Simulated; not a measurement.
A plane-wave DFT run (scalar-relativistic PAW potentials unless the input names others): input and command.

```yaml
crystal:
  lattice:
    - [-2.04315168, 0.0, 0.0]
    - [1.02157584, -1.76942126, 0.0]
    - [-0.51089008, 0.29496252, 10.144452]
  atoms:
    - { symbol: B, position: [0.2951521431, 0.7048478569, 0.2290413333] }
    - { symbol: B, position: [0.2395854764, 0.7604145236, 0.5623746667] }
    - { symbol: B, position: [0.1840188097, 0.8159811903, 0.895708] }
    - { symbol: B, position: [0.6562688097, 0.3437311903, 0.0623746667] }
    - { symbol: B, position: [0.6007021431, 0.3992978569, 0.395708] }
    - { symbol: B, position: [0.5451354764, 0.4548645236, 0.7290413333] }
    - { symbol: "N", position: [0.3159589703, 0.6840410297, 0.1042253333] }
    - { symbol: "N", position: [0.2603923036, 0.7396076964, 0.4375586667] }
    - { symbol: "N", position: [0.2048256369, 0.7951743631, 0.770892] }
    - { symbol: "N", position: [0.5103756369, 0.4896243631, 0.9375586667] }
    - { symbol: "N", position: [0.6215089703, 0.3784910297, 0.270892] }
    - { symbol: "N", position: [0.5659423036, 0.4340576964, 0.6042253333] }
basis:
  ecutwfc: 420
kpoints:
  mp_grid: { grid: [10, 10, 2] }
hamiltonian:
  xc: pbe
scf:
  occupations: { method: gaussian, width: 0.05 }
  max_iter: 50
output:
  forces: true
  eigenvalues: true
  stress: true
```

```bash
dft run input.yaml --threads 2 --pin off --max-ram 5120MiB --backend cpu --events-out ev --progress --plain --runs-dir out
```

Abridged log:
```
Basis set: ecut = 420 eV, 721 PW (Γ), exchange–correlation on 30×30×144 points (8 copies of the dense FFT grid, shifted against one another)
Bands: 36, of which v1, the nominal top of the filled ones, is band 24 counted from 1 (23 counted from 0)
Symmetry: 2 space group operations
k-points: 62 of 200 (time reversal used)
SCF iter   1: F=—  HF=-3198.830752 eV  |F-HF|=—  |Δ(HF+E_count)|=         —  Δρ=4.73e-2  dr2=1.29e0  ethr=1.77e-3  ⟨swp⟩=7.8  Hψ=12883  notcnv=0  defer=142
SCF iter   2: F=—  HF=-3198.643073 eV  |F-HF|=—  |Δ(HF+E_count)|=   1.88e-1  Δρ=1.93e-2  dr2=3.75e-1  ethr=1.77e-3  ⟨swp⟩=3.0  Hψ=3465  notcnv=0  defer=341
SCF iter   3: F=—  HF=-3198.582908 eV  |F-HF|=—  |Δ(HF+E_count)|=   6.02e-2  Δρ=4.75e-3  dr2=3.83e-2  ethr=7.81e-4  ⟨swp⟩=3.6  Hψ=3088  notcnv=0  defer=341
SCF iter   4: F=—  HF=-3198.573390 eV  |F-HF|=—  |Δ(HF+E_count)|=   9.52e-3  Δρ=2.13e-3  dr2=2.39e-3  ethr=7.98e-5  ⟨swp⟩=3.6  Hψ=3790  notcnv=0  defer=185
automatic band count: iteration 4 solves 33 bands in place of 36: the levels show a gap, and the empty bands left out lie too high to hold charge; the band table lists the bands solved (type scf.n_extra_bands for more)
SCF iter   5: F=—  HF=-3198.572841 eV  |F-HF|=—  |Δ(HF+E_count)|=   5.49e-4  Δρ=5.36e-4  dr2=6.35e-5  ethr=4.97e-6  ⟨swp⟩=2.2  Hψ=2953  notcnv=0  defer=123
automatic band count: iteration 5 solves 32 bands in place of 33: the levels show a gap, and the empty bands left out lie too high to hold charge; the band table lists the bands solved (type scf.n_extra_bands for more)
SCF iter   6: F=—  HF=-3198.572766 eV  |F-HF|=—  |Δ(HF+E_count)|=   7.54e-5  Δρ=1.02e-4  dr2=2.41e-6  ethr=1.32e-7  ⟨swp⟩=2.0  Hψ=3123  notcnv=0  defer=123
SCF iter   7: F=-3198.572765 eV  HF=-3198.572765 eV  |F-HF|=1.41e-8  |Δ(HF+E_count)|=   3.74e-8  Δρ=2.17e-5  dr2=7.27e-8  ethr=2.08e-10  ⟨swp⟩=14.2  Hψ=12869  notcnv=0
SCF 1 converged in 7 iterations: F = -3198.572765 eV  dr2 = 7.27e-8
SCF converged after 7 iterations
Free energy (F): -3198.572765 eV
Harris-Foulkes:  -3198.572765 eV  (|F-HF|=1.41e-8)
Internal energy: -3198.572765 eV  (E = F + TS)
E sigma→0 (E₀):  -3198.572765 eV
Fermi energy:    27.448387 eV
--- Forces (eV/Å), atoms counted from 1 ---
  atom   1  B      0.48305542    -0.27889218    -0.53185812
  atom   2  B     -0.00053553     0.00030919    -0.86288991
  atom   3  B     -0.02555550     0.01475448    -0.54516912
  atom   4  B      3.07307121    -1.77423849    -5.81382995
  atom   5  B      0.01470714    -0.00849117    -0.85157336
  atom   6  B     -0.02300030     0.01327923    -0.85356631
  atom   7  N      1.76556395    -1.01934882     3.10953239
  atom   8  N      0.00539305    -0.00311368     0.86250515
  atom   9  N     -0.33122238     0.19123133     0.55749471
  atom  10  N     -5.02563720     2.90155299     3.22961314
  atom  11  N      0.06361648    -0.03672899     0.84960333
  atom  12  N      0.00051178    -0.00029548     0.85051404
--- Stress (GPa, compression-positive) ---
      808.284080       2.500576      40.508438
        2.500576     811.171497     -23.387558
       40.508508     -23.387598     818.948932
  P = ⅓ Tr σ = 812.8015 GPa (8128.015 kbar)
```

Problem. The run was meant for a cell not far from equilibrium. Find the fault.

Solution. The fault is a lattice far too small (lattice vectors times 0.800). Setting it back cures it. The run converged all the same, with an energy at zero smearing 4.4 eV/atom above the reference's, pressure 812.80 GPa, largest force 6.811 eV/Å, gap on the mesh 2.83 eV, so convergence alone doesn't show that an input is right. A reference run of the cell with lattice vectors -2.5539 0.0000 0.0000; 1.2770 -2.2118 0.0000; -0.6386 0.3687 12.6806 Å and the atoms in their places converged with pressure 0.59 GPa, largest force 4.107 eV/Å, gap on the mesh 4.52 eV.

Time: 4.7 s on 2 threads of Arm Neoverse V2, with other jobs on the host, peak memory 0.31 GiB.